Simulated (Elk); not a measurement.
Bands of SiRh

```xyz
2
Lattice="2.9830 0.0000 0.0000 0.0000 2.9830 0.0000 0.0000 0.0000 2.9830" Properties=species:S:1:pos:R:3 pbc="T T T"
Si    1.4915    1.4915    1.4915
Rh    0.0000    0.0000    0.0000
```

Atoms are numbered in the order listed.

Structure from Materials Project entry mp-10110 (possibly hypothetical), not relaxed further.

Spin polarisation is left out, and whether a magnetic state lies lower isn't shown here.

The calculation used DFT, PBE, all-electron APW+lo, Dirac cores, scalar-relativistic bands in Elk 11.2.3 with local patches.

Numerical set-up: a Γ-centred 10×10×10 k mesh, Fermi–Dirac smearing of 0.0272 eV, R·Kmax = 8 on the mean sphere radius, lmax = 10, no spin polarisation; Elk's stock basis has no local orbital for empty d or f shells, so empty levels can lie too high; no run of a second program bears this one out, and levels, gaps and moments can depend on Elk's basis and start.

Points in fractions of the reciprocal vectors of this cell: Γ (0, 0, 0), X (0, 0.5, 0), M (0.5, 0.5, 0), R (0.5, 0.5, 0.5). The path joins them by straight lines in the order Γ–X–M–Γ–R–X–R–M; legs that retrace an earlier one aren't tabulated. Energies are in eV from the Fermi level.

(1) List the levels at Γ between -20 and 10 eV.

(2) List the levels at R between -20 and 10 eV.

(3) List the levels at M between -20 and 10 eV.

(4) What is the band gap?

Results:

(1) -12.96, -5.07 (×2), -1.83 (×3), 2.21 (×3), 9.14 (×2), 9.79.

(2) -6.87 (×3), -3.64, -0.49 (×2), 2.41 (×3), 4.76 (×3), 9.96.

(3) -9.22, -4.63, -4.41 (×2), -3.02 (×2), -0.56, 1.68, 3.18, 5.56.

(4) none: with an odd electron count and no spin polarisation the bands can't all be full, a metal in this set-up (spin order or a larger cell could open a gap).

Cost: the Elk run behind this (2 atoms in its input) took 29 s (wall time) on one thread (processor not recorded).
